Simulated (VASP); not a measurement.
# LaH3 (Fm-3m) in VASP: a series of runs

One crystal, LaH3, is run at these levels: LDA; tasks: single point.

Everything below comes from runs of VASP 6.6.1. Logs are shortened: lines on timing, memory, paths and dates and some standing lists are left out, and cuts for length are marked.

### 1 Starting point

It takes space group Fm-3m (No. 225, cubic). Conventional cell: a = 5.573 Å, b = 5.573 Å, c = 5.573 Å, α = 90.00°, β = 90.00°, γ = 90.00°. Around La (site symmetry m-3m) lie 8 H at 2.41 Å. H (site symmetry -43m) is surrounded by 4 La at 2.41 Å and 4 H at 2.41 Å. H (site symmetry m-3m) has 8 H at 2.41 Å as nearest neighbours.

The cell comes from a database or a generator and needn't be the stable form of this composition.

### 2 Single point, LDA

INCAR reads:

```
PREC = Accurate
ENCUT = 450
EDIFF = 1E-6
ISMEAR = 0
SIGMA = 0.5
LREAL = F
LASPH = T
NELM = 100
ALGO = Normal
ISIF = 2
LWAVE = F
LCHARG = F
GGA = CA
NBANDS = 15
ADDGRID = F
```

KPOINTS reads:

```
regular mesh
0
Gamma
  4 4 4
```

POSCAR reads:

```
LaH3
1.0
    0.0000000000      2.7864794500      2.7864794500
    2.7864794500      0.0000000000      2.7864794500
    2.7864794500      2.7864794500      0.0000000000
La H
1 3
Direct
    0.0000000000      0.0000000000      0.0000000000
    0.2500000000      0.2500000000      0.2500000000
    0.7500000000      0.7500000000      0.7500000000
    0.5000000000      0.5000000000      0.5000000000
```

Potentials or basis: VASP PAW LDA potentials, release 64 (La, H).

The run is started by

```sh
$ cat potpaw_LDA.64/La/POTCAR potpaw_LDA.64/H/POTCAR > POTCAR
$ mpirun -np 1 vasp_std > vasp.out
```

OUTCAR:

```text
PREC = Accurate
   ENCUT = 450
   EDIFF = 1E-6
   ISMEAR = 0
   LREAL = F
   LASPH = T
   NELM = 100
   ISIF = 2
   GGA = CA

 Found      8 irreducible k-points:

 Following reciprocal coordinates:
            Coordinates               Weight
  0.000000  0.000000  0.000000      1.000000
  0.250000  0.000000  0.000000      8.000000
  0.500000  0.000000  0.000000      4.000000
  0.250000  0.250000  0.000000      6.000000
  0.500000  0.250000  0.000000     24.000000
 -0.250000  0.250000  0.000000     12.000000
   k-points           NKPTS =      8   k-points in BZ     NKDIM =      8   number of bands    NBANDS=     15
   number of dos      NEDOS =    301   number of ions     NIONS =      4
   total plane-waves  NPLWV =  21952
   dimension x,y,z NGX =    28 NGY =   28 NGZ =   28
   dimension x,y,z NGXF=    56 NGYF=   56 NGZF=   56
   ions per type =               1   3
   NGX,Y,Z   is equivalent  to a cutoff of  11.81, 11.81, 11.81 a.u.
   NGXF,Y,Z  is equivalent  to a cutoff of  23.62, 23.62, 23.62 a.u.
 SYSTEM =  unknown system
   PREC   = accura    normal or accurate (medium, high low for compatibility)
   ISTART =      0    job   : 0-new  1-cont  2-samecut
   ICHARG =      2    charge: 1-file 2-atom 10-const
   ISPIN  =      1    spin polarized calculation?
   LNONCOLLINEAR =      F non collinear calculations
   LSORBIT =      F    spin-orbit coupling
   LASPH  =      T    aspherical Exc in radial PAW
   ENCUT  =  450.0 eV  33.07 Ry    5.75 a.u.   6.82  6.82  6.82*2*pi/ulx,y,z
   NELM   =    100;   NELMIN=  2; NELMDL= -5     # of ELM steps
   EDIFF  = 0.1E-05   stopping-criterion for ELM
   LREAL  =      F    real-space projection
   EDIFFG = 0.1E-04   stopping-criterion for IOM
   NSW    =      0    number of steps for IOM
   IBRION =     -1    ionic relax: 0-MD 1-quasi-New 2-CG
   NFREE  =      0    steps in history (QN), initial steepest desc. (CG)
   ISIF   =      2    stress and relaxation
   ISYM   =      2    0-nonsym 1-usesym 2-fastsym
   POTIM  = 0.5000    time-step for ionic-motion
   TEBEG  =    0.0;   TEEND  =   0.0 temperature during run
   PSTRESS=    0.0 pullay stress
   NELECT =      14.0000    total number of electrons
   NUPDOWN=      -1.0000    fix difference up-down
   EMIN   =  10.00;   EMAX   =-10.00  energy-range for DOS
   EFERMI =   0.00;   METHOD = LEGACY
   ISMEAR =     0;   SIGMA  =   0.50  broadening in eV -4-tet -1-fermi 0-gaus
   EFERMI_NEDOS =   21; number of points for ismear=-14 and -15
   IALGO  =     38    algorithm
   IMIX   =      4    mixing-type and parameters
     AMIX     =   0.40;   BMIX     =  1.00
     AMIX_MAG =   1.60;   BMIX_MAG =  1.00
  volume/ion in A,a.u.               =      10.82        73.00
  Fermi-wavevector in a.u.,A,eV,Ry     =   1.123876  2.123817 17.185477  1.263097
  Thomas-Fermi vector in A             =   2.260545
   LORBIT       =      0    0 simple, 1 ext, 2 COOP (PROOUT), +10 PAW based schemes
   GGA     = CA    functional components
   LHFCALC =     F    Hartree Fock is set to
   AEXX    =    0.0000 exact exchange contribution
   IVDW    =     0    specifies the selected vdW correction
   LEPSILON=     F    determine dielectric tensor
   LRPA    =     F    only Hartree local field effects (RPA)
 non-spin polarized calculation
 Gauss-broadening in eV      SIGMA  =   0.50
  energy-cutoff  :      450.00
  volume of cell :       43.27
 maximum number of plane-waves:       960
   NGX = 13   NGY = 13   NGZ = 13

 number of electron      14.0000001 magnetization

 Free energy of the ion-electron system (eV)
  ---------------------------------------------------
  ext. energy  EPLUGINS =         0.00000000
  ---------------------------------------------------
  free energy    TOTEN  =       -18.55258761 eV

  energy without entropy =      -18.52677108  energy(sigma->0) =      -18.53967935

 E-fermi :   7.1671     XC(G=0): -10.2944

 val. band max:        6.2667032417   @ k =   0.2500   0.0000   0.0000
 cond. band min:       7.6638181137   @ k =   0.5000   0.0000   0.0000
 fundamental gap:      1.3971148720
 Fermi energy:         7.1670999422

 k-point     1 :       0.0000    0.0000    0.0000
  band No.  band energies     occupation
      1     -25.6390      2.00000
      2      -8.9221      2.00000
      3      -8.9221      2.00000
      4      -8.9221      2.00000
      5      -0.4540      2.00000
      6       4.6662      2.00000
      7       7.8274      0.06182
      8       7.8274      0.06182
      9       7.8274      0.06182
     10       8.1475      0.00555
     11       8.7114      0.00001
     12       8.7114      0.00001
     13       8.7114      0.00001
     14       9.2949      0.00000
     15       9.2949      0.00000

 k-point     2 :       0.2500    0.0000    0.0000
  band No.  band energies     occupation
      1     -25.5743      2.00000
      2      -9.5672      2.00000
      3      -8.9877      2.00000
      4      -8.9877      2.00000
      5       0.8111      2.00000
      6       3.4985      2.00000
      7       6.2667      1.98913
      8       7.9689      0.02334
      9       7.9689      0.02334
     10       8.6918      0.00002
     11       8.6918      0.00002
     12       9.0265      0.00000
     13       9.2558      0.00000
     14       9.2558      0.00000
     15       9.3022      0.00000

 k-point     3 :       0.5000    0.0000    0.0000
  band No.  band energies     occupation
      1     -25.5082      2.00000
      2     -10.1166      2.00000
      3      -9.0517      2.00000
      4      -9.0517      2.00000
      5       1.5627      2.00000
      6       3.6055      2.00000
      7       5.4731      2.00000
      8       7.6638      0.16004
      9       7.6638      0.16004
     10       8.7872      0.00000
     11       8.7872      0.00000
     12       9.1899      0.00000
     13       9.1899      0.00000
     14       9.1925      0.00000
     15       9.3095      0.00000

 k-point     4 :       0.2500    0.2500    0.0000
  band No.  band energies     occupation
      1     -25.5531      2.00000
      2      -9.5614      2.00000
      3      -9.1070      2.00000
      4      -9.1070      2.00000
      5       1.2345      2.00000
      6       2.9511      2.00000
      7       5.2889      2.00000
      8       8.4410      0.00031
      9       8.4410      0.00031
     10       8.9343      0.00000
     11       8.9547      0.00000
     12       8.9547      0.00000
     13       9.0246      0.00000
     14       9.4312      0.00000
     15       9.8774      0.00000

 k-point     5 :       0.5000    0.2500    0.0000
  band No.  band energies     occupation
      1     -25.4872      2.00000
      2      -9.9159      2.00000
      3      -9.3793      2.00000
      4      -9.1700      2.00000
      5       2.3217      2.00000
      6       2.9153      2.00000
      7       4.0474      2.00000
      8       8.4554      0.00027
      9       8.5852      0.00006
     10       8.8446      0.00000
     11       8.9752      0.00000
     12       9.1387      0.00000
     13       9.1387      0.00000
     14       9.2441      0.00000
     15       9.8305      0.00000

 k-point     6 :      -0.2500    0.2500    0.0000
  band No.  band energies     occupation
      1     -25.5089      2.00000
      2      -9.7953      2.00000
      3      -9.4113      2.00000
      4      -9.0532      2.00000
      5       2.2160      2.00000
      6       3.1795      2.00000
      7       4.1306      2.00000
      8       8.2992      0.00136
      9       8.5588      0.00008
     10       8.6894      0.00002
     11       8.9862      0.00000
     12       9.1312      0.00000
     13       9.1405      0.00000
     14       9.2102      0.00000
     15       9.6294      0.00000

 [... further k-points ...]

------------------------ aborting loop because EDIFF is reached ----------------------------------------

  FORCE on cell =-STRESS in cart. coord.  units (eV):
  Direction    XX          YY          ZZ          XY          YZ          ZX
  --------------------------------------------------------------------------------------
  -------------------------------------------------------------------------------------
  Total       -1.2653051     -1.2653051     -1.2653051     -0.0000000     -0.0000000     -0.0000000
  in kB      -46.8498626    -46.8498626    -46.8498626     -0.0000000     -0.0000000     -0.0000000
  external PRESSURE =     -46.8498626 kB  Pullay stress =       0.0000000 kB

 VOLUME and BASIS-vectors are now :
 -----------------------------------------------------------------------------
  energy-cutoff  :      450.00
  volume of cell :       43.27
      direct lattice vectors                 reciprocal lattice vectors
     0.000000000  2.786479450  2.786479450    -0.179437892  0.179437892  0.179437892
     2.786479450  0.000000000  2.786479450     0.179437892 -0.179437892  0.179437892
     2.786479450  2.786479450  0.000000000     0.179437892  0.179437892 -0.179437892

 POSITION                                       TOTAL-FORCE (eV/Angst)
 -----------------------------------------------------------------------------------
      0.00000      0.00000      0.00000         0.000000     -0.000000     -0.000000
      1.39324      1.39324      1.39324        -0.000000     -0.000000     -0.000000
      4.17972      4.17972      4.17972         0.000000      0.000000      0.000000
      2.78648      2.78648      2.78648         0.000000     -0.000000     -0.000000
 -----------------------------------------------------------------------------------
    total drift:                               -0.000000     -0.000000      0.000000

  FREE ENERGIE OF THE ION-ELECTRON SYSTEM (eV)
  ---------------------------------------------------
  free  energy   TOTEN  =       -18.5525876112 eV

  energy  without entropy=      -18.5267710808  energy(sigma->0) =      -18.53967935
```

Wall time 8 s (1 thread of Intel Xeon Platinum 8488C (Sapphire Rapids), shared host); peak memory 0.14 GiB.

These settings aren't checked as converged: the numbers below hold their error.

Results:

* Free energy: -18.5526 eV
* Pressure: -4.7 GPa
* Band gap on the k mesh: none (metal or under the smearing width)

Caveat: the k mesh is coarse (spacing up to 0.49 Å⁻¹), so the values aren't converged.

### 3 Single point, LDA

INCAR is that of step 2.

KPOINTS is that of step 2.

POSCAR reads:

```
LaH3
1.0
    0.0000000000      2.7864794500      2.7864794500
    2.7864794500      0.0000000000      2.7864794500
    2.7864794500      2.7864794500      0.0000000000
La H
1 3
Direct
    0.0010720000     -0.0024160000     -0.0049440000
    0.2532360000      0.2274950000      0.2357170000
    0.7573300000      0.7385030000      0.7643790000
    0.4948670000      0.5128930000      0.4979460000
```

Potentials or basis: VASP PAW LDA potentials, release 64 (La, H).

The run is started by

```sh
$ cat potpaw_LDA.64/La/POTCAR potpaw_LDA.64/H/POTCAR > POTCAR
$ mpirun -np 1 vasp_std > vasp.out
```

It took 18 s on 1 thread of Intel Xeon Platinum 8488C (Sapphire Rapids), shared host; peak memory 0.16 GiB.

These settings aren't checked as converged: the numbers below hold their error.

What came out:

```
Free energy            : -18.5244 eV
Pressure               : -4.5 GPa
Largest force          : 0.350 eV/Å
Band gap on the k mesh : none (metal or under the smearing width)
```

Caveat: the k mesh is coarse (spacing up to 0.49 Å⁻¹), so the values aren't converged.

### 4 Single point, LDA

INCAR: that of step 3 with these lines changed.

```diff
@@ -4,3 +4,3 @@
 ISMEAR = 0
-SIGMA = 0.5
+SIGMA = 0.2
 LREAL = F
```

KPOINTS is that of step 3.

POSCAR reads:

```
LaH3
1.0
    0.0000000000      2.7864794500      2.7864794500
    2.7864794500      0.0000000000      2.7864794500
    2.7864794500      2.7864794500      0.0000000000
La H
1 3
Direct
    0.0000000000      0.0000000000      0.0000000000
    0.2500000000      0.2500000000      0.2500000000
    0.7500000000      0.7500000000      0.7500000000
    0.5000000000      0.5000000000      0.5000000000
```

The run is started by

```sh
$ cat potpaw_LDA.64/La/POTCAR potpaw_LDA.64/H/POTCAR > POTCAR
$ mpirun -np 1 vasp_std > vasp.out
```

Wall time 7.3 s (1 thread of Intel Xeon Platinum 8488C (Sapphire Rapids), shared host); peak memory 0.14 GiB.

These settings aren't checked as converged: the numbers below hold their error.

What came out:

- Free energy: -18.5395 eV
- Pressure: -4.8 GPa
- Band gap on the k mesh: none (metal or under the smearing width)

Caveat: the k mesh is coarse (spacing up to 0.49 Å⁻¹), so the values aren't converged.

### 5 Single point, LDA

INCAR is that of step 4.

KPOINTS is that of step 4.

POSCAR reads:

```
LaH3
1.0
    0.0000000000      2.7864794500      2.7864794500
    2.7864794500      0.0000000000      2.7864794500
    2.7864794500      2.7864794500      0.0000000000
La H
1 3
Direct
    0.0010720000     -0.0024160000     -0.0049440000
    0.2532360000      0.2274950000      0.2357170000
    0.7573300000      0.7385030000      0.7643790000
    0.4948670000      0.5128930000      0.4979460000
```

Potentials or basis: VASP PAW LDA potentials, release 64 (La, H).

The run is started by

```sh
$ cat potpaw_LDA.64/La/POTCAR potpaw_LDA.64/H/POTCAR > POTCAR
$ mpirun -np 1 vasp_std > vasp.out
```

OUTCAR:

```text
PREC = Accurate
   ENCUT = 450
   EDIFF = 1E-6
   ISMEAR = 0
   LREAL = F
   LASPH = T
   NELM = 100
   ISIF = 2
   GGA = CA

 Found     36 irreducible k-points:

 Following reciprocal coordinates:
            Coordinates               Weight
  0.000000  0.000000  0.000000      1.000000
  0.250000  0.000000  0.000000      2.000000
  0.000000  0.250000  0.000000      2.000000
  0.000000  0.000000  0.250000      2.000000
  0.250000  0.250000  0.250000      2.000000
  0.500000  0.000000  0.000000      1.000000
   k-points           NKPTS =     36   k-points in BZ     NKDIM =     36   number of bands    NBANDS=     15
   number of dos      NEDOS =    301   number of ions     NIONS =      4
   total plane-waves  NPLWV =  21952
   dimension x,y,z NGX =    28 NGY =   28 NGZ =   28
   dimension x,y,z NGXF=    56 NGYF=   56 NGZF=   56
   ions per type =               1   3
   NGX,Y,Z   is equivalent  to a cutoff of  11.81, 11.81, 11.81 a.u.
   NGXF,Y,Z  is equivalent  to a cutoff of  23.62, 23.62, 23.62 a.u.
 SYSTEM =  unknown system
   PREC   = accura    normal or accurate (medium, high low for compatibility)
   ISTART =      0    job   : 0-new  1-cont  2-samecut
   ICHARG =      2    charge: 1-file 2-atom 10-const
   ISPIN  =      1    spin polarized calculation?
   LNONCOLLINEAR =      F non collinear calculations
[... 74 lines left out ...]
     13       8.7184      0.00000
     14       9.2915      0.00000
[... 77 lines left out ...]
      2     -10.1150      2.00000
      3      -9.0536      2.00000
      4      -9.0513      2.00000
      5       1.5531      2.00000
      6       3.6041      2.00000
      7       5.4760      2.00000
      8       7.6374      0.26889
      9       7.6829      0.15341
     10       8.7866      0.00000
     11       8.7882      0.00000
     12       9.1877      0.00000
     13       9.1911      0.00000
     14       9.1960      0.00000
     15       9.3113      0.00000

 [... further k-points ...]

------------------------ aborting loop because EDIFF is reached ----------------------------------------

  FORCE on cell =-STRESS in cart. coord.  units (eV):
  Direction    XX          YY          ZZ          XY          YZ          ZX
  --------------------------------------------------------------------------------------
  -------------------------------------------------------------------------------------
  Total       -1.2486796     -1.2423390     -1.2415643      0.1240806      0.1963280      0.1901370
  in kB      -46.2342756    -45.9995052    -45.9708212      4.5942752      7.2693455      7.0401126
  external PRESSURE =     -46.0682007 kB  Pullay stress =       0.0000000 kB

 VOLUME and BASIS-vectors are now :
 -----------------------------------------------------------------------------
  energy-cutoff  :      450.00
  volume of cell :       43.27
      direct lattice vectors                 reciprocal lattice vectors
     0.000000000  2.786479450  2.786479450    -0.179437892  0.179437892  0.179437892
     2.786479450  0.000000000  2.786479450     0.179437892 -0.179437892  0.179437892
     2.786479450  2.786479450  0.000000000     0.179437892  0.179437892 -0.179437892

 POSITION                                       TOTAL-FORCE (eV/Angst)
 -----------------------------------------------------------------------------------
      5.55245      2.77569      2.78273        -0.150043      0.067418     -0.124949
      1.29073      1.36246      1.33955         0.284663      0.094596      0.172630
      4.18775      4.24021      4.16811        -0.065178     -0.211655      0.009308
      2.81668      2.76645      2.80810        -0.069442      0.049640     -0.056989
 -----------------------------------------------------------------------------------
    total drift:                                0.000078     -0.000083      0.000077

  FREE ENERGIE OF THE ION-ELECTRON SYSTEM (eV)
  ---------------------------------------------------
  free  energy   TOTEN  =       -18.5112995456 eV

  energy  without entropy=      -18.5036811667  energy(sigma->0) =      -18.50749036
```

OSZICAR:

```text
N       E                     dE             d eps       ncg     rms          rms(c)
DAV:   1     0.932719798485E+02    0.93272E+02   -0.46307E+03  1104   0.112E+03
DAV:   2    -0.100339106529E+02   -0.10331E+03   -0.91176E+02  1284   0.178E+02
DAV:   3    -0.187507704769E+02   -0.87169E+01   -0.85991E+01  1449   0.803E+01
DAV:   4    -0.192320980868E+02   -0.48133E+00   -0.48048E+00  1827   0.142E+01
DAV:   5    -0.192457938767E+02   -0.13696E-01   -0.13694E-01  1464   0.212E+00    0.542E+00
DAV:   6    -0.186527228854E+02    0.59307E+00   -0.99517E-01  1809   0.550E+00    0.258E+00
DAV:   7    -0.185163110370E+02    0.13641E+00   -0.40116E-01  1603   0.271E+00    0.668E-01
DAV:   8    -0.185113203528E+02    0.49907E-02   -0.25243E-02  1699   0.158E+00    0.217E-01
DAV:   9    -0.185113515462E+02   -0.31193E-04   -0.23261E-03  1859   0.391E-01    0.885E-02
DAV:  10    -0.185112992355E+02    0.52311E-04   -0.38276E-04  1818   0.154E-01    0.724E-03
DAV:  11    -0.185112995456E+02   -0.31006E-06   -0.92914E-06  1368   0.198E-02
   1 F= -.18511300E+02 E0= -.18507490E+02  d E =-.761838E-02
```

Wall time 15 s (1 thread of Intel Xeon Platinum 8488C (Sapphire Rapids), shared host); peak memory 0.15 GiB.

These settings aren't checked as converged: the numbers below hold their error.

What came out:

| Quantity | Value |
| --- | --- |
| Free energy | -18.5113 eV |
| Pressure | -4.6 GPa |
| Largest force | 0.346 eV/Å |
| Band gap on the k mesh | none (metal or under the smearing width) |

Caveat: the k mesh is coarse (spacing up to 0.49 Å⁻¹), so the values aren't converged.

### 6 The reference run

An earlier run on the cell as given: functional PBE; potentials or basis VASP PAW PBE potentials, release 64 (La, H); cutoff 520 eV; k mesh 8 × 8 × 8; occupations fermi-dirac, width 0.05 eV; no spin polarisation.

* Pressure: -0.4 GPa
* Band gap on the k mesh: none (metal or under the smearing width)
